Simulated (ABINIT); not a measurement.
The system is PbO (Litharge).

```
CELL_PARAMETERS angstrom
3.99000 0.00000 0.00000
0.00000 3.99000 0.00000
0.00000 0.00000 5.01000
ATOMIC_POSITIONS crystal
Pb 0.50000 0.00000 0.76000
Pb 0.00000 0.50000 0.24000
O 0.50000 0.50000 0.00000
O 0.00000 0.00000 0.00000
```

- Program: ABINIT 10.8.3 (patched build)
- Task: relaxation of cell and atoms
- Functional: PBE
- Dispersion: D3
- Potentials or basis: JTH PAW PBE v2.0
- Cutoff: 626 eV
- k mesh: 5 × 5 × 4
- Occupations: fermi-dirac, width 0.05 eV
- Spin: no spin polarisation

At the start: pressure 1.7 GPa; volume 19.94 Å³/atom.

How do energy, volume and symmetry change on relaxing?

Over 14 steps the energy falls by 4.5 meV/atom and the volume is 20.97 Å³/atom (+5.2 %); space group P4/nmm (No. 129, to 0.05 Å).

The path:
```tsv
step	energy change (eV)	largest force (eV/Å)	pressure (GPa)	volume (Å³)
1	0.0000	0.0279	1.74	79.76
2	-0.0044	0.0408	1.27	80.18
3	-0.0112	0.2051	0.01	81.52
4	-0.0125	0.2026	-0.14	81.81
5	-0.0153	0.1212	-0.28	82.50
6	-0.0160	0.0505	-0.11	82.59
7	-0.0162	0.0131	0.03	82.54
8	-0.0163	0.0020	0.09	82.51
9	-0.0165	0.0187	0.20	82.51
10	-0.0168	0.0376	0.30	82.65
11	-0.0174	0.0475	0.33	83.05
12	-0.0178	0.0318	0.20	83.58
13	-0.0179	0.0085	0.05	83.83
14	-0.0179	0.0004	0.00	83.87
```

Final structure:
```
CELL_PARAMETERS angstrom
4.04358 0.00000 0.00000
0.00000 4.04358 0.00000
0.00000 0.00000 5.12952
ATOMIC_POSITIONS crystal
Pb 0.50000 0.00000 0.76825
Pb 0.00000 0.50000 0.23175
O 0.50000 0.50000 0.00000
O 0.00000 0.00000 0.00000
```

The PBE+D3 cell relaxation behind this (4 atoms in its input) took 14 min of wall time on one thread of Arm Neoverse V1. The command was `abinit run.abi > log 2>&1`. The host was shared with other jobs, which can slow a run.
